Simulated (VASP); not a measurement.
A run of VASP 6.6.1 is set up as follows.

INCAR

```
PREC     = Accurate       # precision mode
ENCUT    = 680            # plane-wave cutoff, eV
EDIFF    = 1E-7           # SCF threshold, eV
ISMEAR   = -1             # smearing method
SIGMA    = 0.05           # smearing width, eV
LREAL    = False          # projectors in reciprocal space
LASPH    = True           # aspherical terms in the spheres
NELM     = 80             # most SCF steps
ALGO     = Normal         # electronic algorithm
ISIF     = 3              # what is computed and relaxed
LWAVE    = False          # write WAVECAR
LCHARG   = False          # write CHGCAR
GGA      = PE             # functional
IBRION   = 2              # ionic algorithm
NSW      = 40             # ionic steps
EDIFFG   = -0.01          # ionic threshold
```

Contents of KPOINTS:

```
regular mesh
0
Gamma
  7 7 4
```

POSCAR

```
InAs
1.0
    4.3113997005      0.0000000000      0.0000000000
   -2.1556998503      3.7337816665      0.0000000000
    0.0000000000      0.0000000000      7.0887855800
In As
2 2
Direct
    0.3333333333      0.6666666667      0.0005881400
    0.6666666667      0.3333333333      0.5005881400
    0.3333333333      0.6666666667      0.3749118600
    0.6666666667      0.3333333333      0.8749118600
```

Potentials or basis: VASP PAW PBE potentials, release 64 (In_d_GW, As_GW).

Launch:

```sh
$ cat potpaw_PBE.64/In_d_GW/POTCAR potpaw_PBE.64/As_GW/POTCAR > POTCAR
$ mpirun -np 1 vasp_std > vasp.out
```

Predict the relaxed volume.

29.59 Å³/atom.

Estimate the band gap on the k mesh.

none (metal or under the smearing width).

Predict the space group after relaxing (to 0.05 Å).

P6_3mc (No. 186).

Predict the relaxed cell.

a = 4.365 Å, b = 4.365 Å, c = 7.174 Å, α = 90.00°, β = 90.00°, γ = 120.00°.

The path:
```csv
step,energy change (eV),largest force (eV/Å),pressure (GPa),volume (Å³)
1,0.0000,0.0088,1.96,114.11
2,-0.0219,0.0128,-0.62,119.96
3,-0.0251,0.0077,0.00,118.37
```

Caveat: this crystal is a semiconductor, whose small gap the functional closes, so the metal is an error of the method.

Timing: the PBE cell relaxation behind this (4 atoms in its input) took 2.7 min of wall time on one MPI rank of Intel Xeon 6975P-C (Granite Rapids). The host was shared, so the time is rough.
